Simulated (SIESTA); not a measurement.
TaC in SIESTA: the effect of Hubbard term

Crystal: TaC.

```
Ta C
1.0
     0.00000    2.22300    2.22300
     2.22300    0.00000    2.22300
     2.22300    2.22300    0.00000
Ta C
1 1
Direct
  0.00000 0.00000 0.00000
  0.50000 0.50000 0.50000
```

Alike in all runs:

* Program: SIESTA 5.4.2
* Task: density of states
* Functional: PBE
* Potentials or basis: PseudoDojo 0.4 standard (PBE files)
* Basis: DZP (energy shift 0.003 Ry; two zetas on semicore shells)
* Grid cutoff: 800 Ry
* Energy shift: 0.003 Ry
* k mesh: 10 × 10 × 10
* Occupations: fermi-dirac, width 0.05 eV
* Spin: no spin polarisation
* Hubbard projector method: 1
* U from the first cycle: yes
* broadening (eV): 0.1 eV
* window from (eV): -25 eV
* window to (eV): 10 eV
* energy points: 201

```tsv
Hubbard term	pressure (GPa)
none	10.4
Ta d U = 2 eV	10.9
Ta d U = 4 eV	11.6
Ta d U = 6 eV	12.7
Ta d U = 8 eV	?
```

Task: What does the run with Hubbard term Ta d U = 8 eV give?

Result: Pressure 14.6 GPa.

Worked out: A parabola through the other rows of the pressure, of slope 0.755 GPa per eV there, extrapolates to 14.0 GPa, against the run's 14.6.

Caveats: short orbitals over semicore shells can move pressures by several GPa; the basis of atomic orbitals isn't converged, which shifts pressures, moduli and gaps; U without spin polarisation on a metal has little footing (some runs); the U is typed as a test and isn't derived for this compound (some runs).

Timing: 5 timed runs behind this (inputs of 2 atoms) took 82 s to 12 min of wall time each (median 6.9 min), on one thread of Arm Neoverse V1. Launch command of the longest: `siesta < TaC.fdf > TaC.out 2>&1`. The hosts were shared with other jobs.
